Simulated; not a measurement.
The system is PtRh.

```
Pt Rh
1.0
     1.37026    0.79112    4.47624
    -1.37026    0.79112    4.47624
     0.00000   -1.58224    4.47624
Pt Rh
1 1
Direct
  0.00000 0.00000 0.00000
  0.50000 0.50000 0.50000
```

The cell comes from a database or a generator and needn't be the stable form of this composition.

Below is the output of the program for this cell. Logs are shortened: lines on timing, memory, paths and dates and some standing lists are left out, and cuts for length are marked.

```text
basis.fft_grid_basis auto: the FFT boxes are laid along the combinations [[1, -1, 0], [0, 1, 0], [0, -1, 1]] of the cell's own vectors, 2.741, 4.748 and 2.741 Å long. The dense box has 20×32×20 points. Along the cell's own vectors, as sized, it would have 32×32×32, 2.56 times as many. Of the 12 symmetry operations that the crystal satisfies within crystal.symmetry.tolerance (time reversal apart; of a slab, those that keep its plane) the dense box along the cell's own vectors carries 12, and the one as laid loses 8 of those. basis.fft_grid_basis: typed keeps the cell's own vectors: state it where this run's energies or levels are differenced outside the engine with another run's, or held beside a run that keeps those vectors. Those combinations have planes normal to reciprocal vector 3, as the cell's own vectors have. Each planar average written beside output.write_density, output.write_potential has a row for each plane of the box: 20. The volumetric files lie along those combinations, not along the cell's own vectors: a cube or XSF file states them, and fields.json those of NumPy files.
GPUs: using 1 of 1 available (devices: 1).
Engine: dft, x86_64-unknown-linux-gnu
Pseudopotentials: kind: paw
Pseudopotential: Pt, paw, valence charge 18, recommended cutoff 420 eV (normal), Pt.paw
Pseudopotential: Rh, paw, valence charge 17, recommended cutoff 420 eV (normal), Rh.paw
Functional definition: unnamed
  parameter a_1 = 0.25
  parameter omega_1 = 0.3/angstrom
  exchange = pbe_x + (-a_1)*pbe_x_sr(omega_1) + a_1*exact_x_sr(omega_1)
  correlation = pbe_c
device memory: the entry about to start is reckoned to put 0.5 GiB on a device that reports 33.9 GiB free (of which the cap on the GPU budget leaves the run 18.0 GiB)
GPU FFT provider: cuFFT
GPU libraries: cuBLAS 13.8.2, cuFFT 12.4.0, cuSOLVER 12.3.4
Crystal: 2 atoms, lattice volume = 29.115 Å³
Basis set: ecut = 420 eV, 555 PW (Γ), FFT grids on a1−a2, a2, −a2+a3, exchange–correlation on 40×64×40 points (8 copies of the dense FFT grid, shifted against one another)
Bands: 22, of which v1, the nominal top of the filled ones, is band 18 counted from 1 (17 counted from 0)
Symmetry: 12 space group operations
Space group: R-3m (ITA 166), of the structure as read, at distance tolerance 3.1e-5 Å
k-points: 32 of 216
Non-local potential: Pt, projectors of the file, l = 0: 3, l = 1: 2, l = 2: 2, l = 3: 1
Non-local potential: Rh, projectors of the file, l = 0: 3, l = 1: 2, l = 2: 2, l = 3: 1
PAW form: soft (Blöchl's): semilocal exchange-correlation on the pseudo side does not see the compensation charge
PAW frozen core: Pt, regenerated for the run's functional, and the local potential with it (the file was generated under x = pbe(κ = 0.804, μ = 0.2195149727645171), c = pbe(β = 0.06672455060314922))
[... 361 lines left out ...]
  E_nonlocal   = 554.611508
  E_hartree    = 1087.844907
  E_xc         = -390.884828
  E_vxc        = -465.246785  (∫ρ·V_xc dr)
  E_exx        = -119.816267  (= α·E_x^exact, valence–valence)
  E_paw        = -13017.993932  (= ΣΔE_a)
  E_vpaw       = -514.949918  (= ΣTr[D̂ρ^β])
  E_aug_tail   = 0.001042  (compensation charges beyond the density's cutoff)
  E_ewald      = -5246.050928
  E_core_change = -2.550282  (= ΣΔE_core)
  E_smearing   = -0.014961  (= −TS)
  E_closure    = -0.000000  (closes the sum)
  Σ components = -18929.914270   (vs F -18929.914270, Δ=3.64e-12)
--- Forces (eV/Å), atoms counted from 1 ---
  atom   1  Pt    -0.00000000     0.00000000     0.00000000
  atom   2  Rh     0.00000000     0.00000000     0.00000000
  max |Σ_I F_I| component: 7.27e-27 eV/Å
--- Stress (GPa, compression-positive) ---
        0.007304       0.000000       0.000000
        0.000000       0.007304      -0.000000
        0.000000      -0.000000       0.008662
  P = ⅓ Tr σ = 0.0078 GPa (0.078 kbar)
--- Band table (eV; the first three rows and the last of 32) ---
  k-point 0: bands = ["-80.3643", "-60.1840", "-33.3325", "-32.9961", "-32.9961", "-26.7162", "-26.3681", "-26.3681", "12.4403", "15.3083", "17.9854", "17.9854", "18.8715", "18.9306", "18.9306", "20.8154", "20.8154", "23.0059", "23.1280", "23.1280", "31.2471", "38.1246"]
  k-point 1: bands = ["-80.3561", "-60.1664", "-33.3130", "-33.1236", "-33.0282", "-26.7042", "-26.5108", "-26.4028", "13.5617", "16.0720", "17.4760", "18.2166", "18.7573", "19.2631", "19.3028", "20.1660", "20.4276", "21.1177", "22.7857", "26.8353", "31.3264", "39.0199"]
  k-point 2: bands = ["-80.3397", "-60.1309", "-33.3762", "-33.2740", "-33.0929", "-26.7915", "-26.6805", "-26.4720", "15.2979", "16.7523", "17.0834", "17.9074", "18.6177", "19.1473", "19.6154", "20.5129", "21.9819", "22.0132", "22.6752", "29.2204", "33.0460", "34.4164"]
  k-point 31: bands = ["-80.3643", "-60.1845", "-33.3151", "-32.9954", "-32.9954", "-26.7451", "-26.3686", "-26.3686", "13.6549", "16.1774", "18.0085", "18.3070", "18.3070", "19.0730", "19.7202", "19.7202", "20.6241", "20.6241", "21.6146", "21.6146", "37.9641", "38.3841"]
--- Relaxed structure (5 steps of the walk, 4 accepted, 1 SCFs on fresh bases) ---
  F+E_penalty+E_count = -18929.91426959 eV   max|allowed force component| = 7.136e-27 eV/Å   (the final SCF, on the basis selected at the relaxed cell)
  cell:  # Å, volume = 28.6502 Å³
    - [1.3679393550892551, 0.7897801549123209, 4.4198147706418]
    - [-1.3679393550892551, 0.7897801549123209, 4.4198147706418]
    - [-3.188918149215207e-34, -1.5795603097752724, 4.419814770650621]
  atoms:
    - { symbol: Pt, position: [2.4226209714840876e-36, 9.585367367289733e-37, -3.381157708206387e-36] }
    - { symbol: Rh, position: [0.49999999999999994, 0.49999999999999994, 0.5000000000000001] }
```

Write the input and the command behind it.

Relaxation of cell and atoms with HSE03, no spin polarisation. The files as run (others can give the same):

input
```
crystal:
  lattice:
    - [1.370260657, 0.7911203592, 4.4762400203]
    - [-1.370260657, 0.7911203592, 4.4762400203]
    - [0.0, -1.5822407183, 4.4762400203]
  atoms:
    - { symbol: Pt, position: [0.0, 0.0, 0.0] }
    - { symbol: Rh, position: [0.5, 0.5, 0.5] }
hamiltonian:
  xc: { exchange: pbe, correlation: pbe, exx: { coeff: 0.25, omega: 0.3 } }
  pseudopotentials: { kind: paw }
kpoints:
  mp_grid: { grid: [6, 6, 6] }
scf:
  occupations: { method: fermi_dirac, width: 0.05 }
output:
  forces: true
  stress: true
  eigenvalues: true
  write_density: true
  write_potential: true
  elf: true
  volumetric_format: npy
relax:
  f_tol: 0.01
  max_steps: 40
  cell: { stress_tol: 0.05 }
```

Caveat: the k mesh is coarse (spacing up to 0.45 Å⁻¹), so the values aren't converged, least of all with exact exchange; the plane-wave basis is chosen anew once the cell has moved, so the energies of steps on either side of that aren't comparable; the PAW data sets come from PBE, with cores solved anew for the run's functional, which leaves a small shift of forces and pressure.

Run time: the HSE03 cell relaxation behind this (2 atoms in its input) took 3.2 min (wall time) on one NVIDIA H100 GPU, with 2 threads of AMD EPYC 7R13 (Zen 3). The host was shared, so the time is rough. The program was a development build.
